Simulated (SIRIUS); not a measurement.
## LiHg in SIRIUS: convergence with gk cutoff

Input of the first run (gk cutoff 1.87 1/bohr); the others differ in this setting and in those tied to it:

File sirius.json:

```json
{
  "control": {
    "processing_unit": "cpu",
    "std_evp_solver_name": "lapack",
    "gen_evp_solver_name": "lapack",
    "verbosity": 2,
    "print_forces": true,
    "ortho_rf": true,
    "use_second_variation": true,
    "rmt_max": 3.0,
    "num_bands_to_print": 24,
    "save_wf": true
  },
  "parameters": {
    "electronic_structure_method": "full_potential_lapwlo",
    "xc_functionals": ["XC_GGA_X_PBE", "XC_GGA_C_PBE"],
    "core_relativity": "dirac",
    "valence_relativity": "iora",
    "num_fv_states": 26,
    "smearing": "fermi_dirac",
    "smearing_width": 0.0018374661,
    "pw_cutoff": 20,
    "gk_cutoff": 1.87,
    "lmax_apw": 10,
    "lmax_rho": 8,
    "lmax_pot": 8,
    "num_mag_dims": 0,
    "auto_rmt": 0,
    "ngridk": [8, 8, 8],
    "shiftk": [0, 0, 0],
    "num_dft_iter": 80,
    "energy_tol": 1e-07,
    "density_tol": 1e-05,
    "use_symmetry": true
  },
  "settings": {"tol_ne": 1e-10},
  "iterative_solver": {"type": "exact"},
  "mixer": {"type": "anderson", "beta": 0.5, "max_history": 8},
  "unit_cell": {
    "lattice_vectors": [[6.2115297716, 0.0, 0.0], [0.0, 6.2115297716, 0.0], [0.0, 0.0, 6.2115297716]],
    "atom_types": ["Hg", "Li"],
    "atom_files": {"Hg": "Hg.json", "Li": "Li.json"},
    "atoms": {"Hg": [[0.5, 0.5, 0.5]], "Li": [[0.0, 0.0, 0.0]]}
  }
}
```

File Hg.json:

```json
{
  "name": "mercury",
  "symbol": "Hg",
  "number": 80,
  "mass": 200.59,
  "rmin": 1e-06,
  "rmt": 2.65,
  "nrmt": 800,
  "rinf": 12.86,
  "core": "1s2s2p3s3p3d4s4p4d",
  "valence": [
    {"basis": [{"enu": -0.03, "dme": 0, "n": 0, "auto": 0}, {"enu": -0.03, "dme": 1, "n": 0, "auto": 0}]},
    {"l": 0, "n": 1, "basis": [{"enu": 0.07, "dme": 0, "n": 0, "auto": 0}]},
    {"l": 1, "n": 2, "basis": [{"enu": 0.07, "dme": 0, "n": 0, "auto": 0}]},
    {"l": 2, "n": 3, "basis": [{"enu": 0.0645, "dme": 0, "n": 0, "auto": 0}]},
    {"l": 3, "n": 4, "basis": [{"enu": 0.07, "dme": 0, "n": 0, "auto": 0}]},
    {"l": 4, "n": 5, "basis": [{"enu": 0.07, "dme": 0, "n": 0, "auto": 0}]}
  ],
  "lo": [
    {"l": 0, "basis": [{"enu": 0.07, "dme": 0, "n": 0, "auto": 0}, {"enu": 0.07, "dme": 1, "n": 0, "auto": 0}]},
    {
      "l": 0,
      "basis": [{"enu": -4.0042, "dme": 0, "n": 5, "auto": 1}, {"enu": -4.0042, "dme": 1, "n": 5, "auto": 1}]
    },
    {
      "l": 0,
      "basis": [{"enu": -4.0042, "dme": 1, "n": 5, "auto": 1}, {"enu": 0.07, "dme": 0, "n": 0, "auto": 0}]
    },
    {"l": 0, "basis": [{"enu": 0.07, "dme": 0, "n": 0, "auto": 0}, {"enu": 2.3484, "dme": 0, "n": 0, "auto": 0}]},
    {"l": 1, "basis": [{"enu": 0.07, "dme": 0, "n": 0, "auto": 0}, {"enu": 0.07, "dme": 1, "n": 0, "auto": 0}]},
    {
      "l": 1,
      "basis": [{"enu": -2.1155, "dme": 0, "n": 5, "auto": 1}, {"enu": -2.1155, "dme": 1, "n": 5, "auto": 1}]
    },
    {
      "l": 1,
      "basis": [{"enu": -2.1155, "dme": 1, "n": 5, "auto": 1}, {"enu": 0.07, "dme": 0, "n": 0, "auto": 0}]
    },
    {"l": 1, "basis": [{"enu": 0.07, "dme": 0, "n": 0, "auto": 0}, {"enu": 2.6901, "dme": 0, "n": 0, "auto": 0}]},
    {
      "l": 2,
      "basis": [{"enu": 0.0645, "dme": 0, "n": 0, "auto": 0}, {"enu": 0.0645, "dme": 1, "n": 0, "auto": 0}]
    },
    {
      "l": 2,
      "basis": [{"enu": 0.0645, "dme": 1, "n": 0, "auto": 0}, {"enu": 0.0645, "dme": 2, "n": 0, "auto": 0}]
    },
    {
      "l": 2,
      "basis": [{"enu": 0.0645, "dme": 0, "n": 0, "auto": 0}, {"enu": 2.2859, "dme": 0, "n": 0, "auto": 0}]
    },
    {"l": 3, "basis": [{"enu": 0.07, "dme": 0, "n": 0, "auto": 0}, {"enu": 0.07, "dme": 1, "n": 0, "auto": 0}]},
    {
      "l": 3,
      "basis": [{"enu": -3.2237, "dme": 0, "n": 4, "auto": 1}, {"enu": -3.2237, "dme": 1, "n": 4, "auto": 1}]
    },
    {
      "l": 3,
      "basis": [{"enu": -3.2237, "dme": 1, "n": 4, "auto": 1}, {"enu": 0.07, "dme": 0, "n": 0, "auto": 0}]
    },
    {"l": 3, "basis": [{"enu": 0.07, "dme": 0, "n": 0, "auto": 0}, {"enu": 3.3737, "dme": 0, "n": 0, "auto": 0}]},
    {"l": 4, "basis": [{"enu": 0.07, "dme": 0, "n": 0, "auto": 0}, {"enu": 0.07, "dme": 1, "n": 0, "auto": 0}]},
    {"l": 4, "basis": [{"enu": 0.07, "dme": 0, "n": 0, "auto": 0}, {"enu": 2.8041, "dme": 0, "n": 0, "auto": 0}]}
  ],
  "free_atom": [... radial grid and density of the free atom, the start of the SCF ...]
}
```

Contents of Li.json:

```json
{
  "name": "lithium",
  "symbol": "Li",
  "number": 3,
  "mass": 6.941,
  "rmin": 1e-06,
  "rmt": 2.0,
  "nrmt": 800,
  "rinf": 22.46,
  "core": "",
  "valence": [
    {"basis": [{"enu": -0.03, "dme": 0, "n": 0, "auto": 0}, {"enu": -0.03, "dme": 1, "n": 0, "auto": 0}]},
    {"l": 0, "n": 1, "basis": [{"enu": 0.07, "dme": 0, "n": 0, "auto": 0}]},
    {"l": 1, "n": 2, "basis": [{"enu": 0.07, "dme": 0, "n": 0, "auto": 0}]},
    {"l": 2, "n": 3, "basis": [{"enu": 0.07, "dme": 0, "n": 0, "auto": 0}]},
    {"l": 3, "n": 4, "basis": [{"enu": 0.07, "dme": 0, "n": 0, "auto": 0}]}
  ],
  "lo": [
    {"l": 0, "basis": [{"enu": 0.07, "dme": 0, "n": 0, "auto": 0}, {"enu": 0.07, "dme": 1, "n": 0, "auto": 0}]},
    {
      "l": 0,
      "basis": [{"enu": -1.7027, "dme": 0, "n": 1, "auto": 1}, {"enu": -1.7027, "dme": 1, "n": 1, "auto": 1}]
    },
    {
      "l": 0,
      "basis": [{"enu": -1.7027, "dme": 1, "n": 1, "auto": 1}, {"enu": 0.07, "dme": 0, "n": 0, "auto": 0}]
    },
    {"l": 0, "basis": [{"enu": 0.07, "dme": 0, "n": 0, "auto": 0}, {"enu": 4.07, "dme": 0, "n": 0, "auto": 0}]},
    {"l": 1, "basis": [{"enu": 0.07, "dme": 0, "n": 0, "auto": 0}, {"enu": 0.07, "dme": 1, "n": 0, "auto": 0}]},
    {"l": 1, "basis": [{"enu": 0.07, "dme": 1, "n": 0, "auto": 0}, {"enu": 0.07, "dme": 2, "n": 0, "auto": 0}]},
    {"l": 1, "basis": [{"enu": 0.07, "dme": 0, "n": 0, "auto": 0}, {"enu": 3.52, "dme": 0, "n": 0, "auto": 0}]},
    {"l": 2, "basis": [{"enu": 0.07, "dme": 0, "n": 0, "auto": 0}, {"enu": 0.07, "dme": 1, "n": 0, "auto": 0}]},
    {"l": 2, "basis": [{"enu": 0.07, "dme": 1, "n": 0, "auto": 0}, {"enu": 0.07, "dme": 2, "n": 0, "auto": 0}]},
    {"l": 3, "basis": [{"enu": 0.07, "dme": 0, "n": 0, "auto": 0}, {"enu": 0.07, "dme": 1, "n": 0, "auto": 0}]}
  ],
  "free_atom": [... radial grid and density of the free atom, the start of the SCF ...]
}
```

The input sirius_start.json:

```json
{
  "control": {
    "processing_unit": "cpu",
    "std_evp_solver_name": "lapack",
    "gen_evp_solver_name": "lapack",
    "verbosity": 1,
    "print_forces": false,
    "ortho_rf": true,
    "use_second_variation": true,
    "rmt_max": 3.0,
    "num_bands_to_print": 24,
    "save_wf": false
  },
  "parameters": {
    "electronic_structure_method": "full_potential_lapwlo",
    "xc_functionals": ["XC_LDA_X", "XC_LDA_C_PW"],
    "core_relativity": "dirac",
    "valence_relativity": "iora",
    "num_fv_states": 26,
    "smearing": "fermi_dirac",
    "smearing_width": 0.0055123983,
    "pw_cutoff": 20,
    "gk_cutoff": 1.49,
    "lmax_apw": 10,
    "lmax_rho": 8,
    "lmax_pot": 8,
    "num_mag_dims": 0,
    "auto_rmt": 0,
    "ngridk": [3, 3, 3],
    "shiftk": [0, 0, 0],
    "num_dft_iter": 30,
    "energy_tol": 0.01,
    "density_tol": 0.05,
    "use_symmetry": true
  },
  "settings": {"tol_ne": 1e-10},
  "iterative_solver": {"type": "exact"},
  "mixer": {"type": "anderson", "beta": 0.5, "max_history": 8},
  "unit_cell": {
    "lattice_vectors": [[6.2115297716, 0.0, 0.0], [0.0, 6.2115297716, 0.0], [0.0, 0.0, 6.2115297716]],
    "atom_types": ["Hg", "Li"],
    "atom_files": {"Hg": "Hg.json", "Li": "Li.json"},
    "atoms": {"Hg": [[0.5, 0.5, 0.5]], "Li": [[0.0, 0.0, 0.0]]}
  }
}
```

Potentials or basis: all-electron FP-LAPW, apw+lo standard.

Run with:

```sh
$ OMP_NUM_THREADS=1 sirius.scf --input=sirius_start.json --output=start.json
$ OMP_NUM_THREADS=1 sirius.scf --input=sirius.json --output=output.json --task=1
```

Hardware: 1 thread of Intel(R) Xeon(R) Processor @ 2.50GHz (Skylake/Cascade Lake), with other jobs on the host.

| gk cutoff | energy less the tightest run, at zero smearing (meV/atom) | SCF cycles | CPU time (s) | peak memory (GiB) |
| --- | --- | --- | --- | --- |
| 1.87 1/bohr | 2705.07 | 9 | 120 | 0.37 |
| 2.21 1/bohr | 1011.43 | 9 | 130 | 0.38 |
| 2.55 1/bohr | 324.51 | 8 | 120 | 0.39 |
| 2.89 1/bohr | 93.56 | 7 | 120 | 0.4 |
| 3.23 1/bohr | 24.14 | 7 | 120 | 0.41 |
| 3.57 1/bohr | 4.98 | 7 | 150 | 0.46 |
| 3.91 1/bohr | 0.00 | 7 | 180 | 0.54 |

Not settled before the last step: the energy (to 1 meV/atom). The tightest run that finished is the yardstick and may itself not be fully converged.

Spin-orbit coupling is left out, which matters for the levels of Hg.
